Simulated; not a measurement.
EuN under changes of volume

One of the cells (15.757 Å³/atom); the others are scaled copies at fixed shape and fractional positions:

```
Eu N
1.0
     0.00000    2.50700    2.50700
     2.50700    0.00000    2.50700
     2.50700    2.50700    0.00000
Eu N
1 1
Direct
  0.00000 0.00000 0.00000
  0.50000 0.50000 0.50000
```

```yaml
Program: an electronic-structure code
Functional: PBE
Potentials_or_basis: built-in PAW
Cutoff: "420 eV (not typed: the program's choice for these potentials)"
k_mesh: 9 × 9 × 9
Occupations: fermi-dirac, width 0.05 eV
Spin: collinear spin, ferromagnetic start
Starting_moments: "[7.0, 0.0] μB"
```

```csv
volume (Å³/atom),energy over the lowest point (meV/atom),pressure (GPa)
14.811,?,?
15.126,19.82,7.6
15.441,7.91,4.7
15.757,1.44,2.0
16.072,0.00,-0.4
16.387,2.88,-2.5
16.702,9.78,-4.4
```

**Question.** What does the run at 14.811 Å³/atom give?

**Answer.** Energy over the lowest point 37.96 meV/atom; pressure 10.9 GPa.

Worked out: A Birch-Murnaghan fit of order 3 (a polynomial in V^(-2/3)) to the other rows has its minimum at 16.02 Å³/atom with B0 = V·E''(V) = 116 GPa and B' = 4.5. It gives 37.87 meV/atom at 14.811 Å³/atom, against the run's 37.96, and -dE/dV = 10.9 GPa, against 10.9.

Energies are extrapolated to zero smearing.

Caveats: a cell with one magnetic atom can't hold antiferromagnetic order, which such compounds often take; without U or exact exchange the f levels are misplaced, which can close gaps and shift moments and volumes.

Timing: 7 timed runs behind this (PBE single point; inputs of 2 atoms) took 2.5 to 3.1 s of wall time each (median 2.9 s), on 2 threads of Arm Neoverse V1. Launch command: `dft run input.yaml --threads 2 --pin off --max-ram 5120MiB --backend cpu --events-out ev --progress --plain --runs-dir out`. The hosts were shared, so the times are rough. The program was a development build.
